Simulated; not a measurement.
## TaCo3: do energies and stresses tell the same story?

Computed with an electronic-structure code, DFT r2SCAN, scalar-relativistic, plane waves, PAW.

Settings: cutoff 500 eV, Γ-centred mesh 12×12×12 on the computed 4-atom cell, Gaussian smearing of 0.10 eV; collinear spin from starting moments -0.32 0.93 0.93 0.93 μB.

Relaxed cell: Pm-3m, a = 3.619 Å, b = 3.619 Å, c = 3.619 Å, α = 90.00°, β = 90.00°, γ = 90.00°, 4 atoms in the primitive cell. Whether it is the stable form of this composition wasn't checked.

Energies at zero smearing and pressures from the stress tensor, at volumes with shape and atoms relaxed:
```tsv
V (Å³/atom)	E − E(first) (meV/atom)	P (GPa)
11.137	0.00	17.83
11.492	-28.57	8.20
11.848	-37.38	0.01
12.203	-29.41	-6.95
12.559	-7.22	-12.83
```

Q: Check P = −dE/dV between neighbouring volumes, and get the bulk modulus from the pressures alone.

A: With 1 eV/Å³ = 160.2 GPa:
| middle V (Å³/atom) | −ΔE/ΔV (GPa) | mean P (GPa) |
| --- | --- | --- |
| 11.315 | 12.878 | 13.014 |
| 11.670 | 3.972 | 4.101 |
| 12.026 | -3.592 | -3.472 |
| 12.381 | -10.001 | -9.890 |

The two differ by 0.14 GPa at most. The mean of two end pressures misses the average over a step by about ΔV² P″/12, up to 0.13 GPa here; with that taken off 0.03 GPa remains. The stress is the derivative of the free energy, not of the energy at zero smearing, and with free energies 0.00 GPa remains. Around V = 11.848 Å³/atom, the two neighbours give B = −V ΔP/ΔV = 11.848 × 15.15 / 0.711 = 252.4 GPa, against B0 = 251.4 GPa from the Birch–Murnaghan fit of the energies.

The state reached may not be the lowest one. Spin-orbit coupling is left out, which matters for the bands of heavy elements.

Only this magnetic start was tried.

Cost: 6 runs of about 12 core-minutes in all, on Arm Neoverse V1 (shared hosts).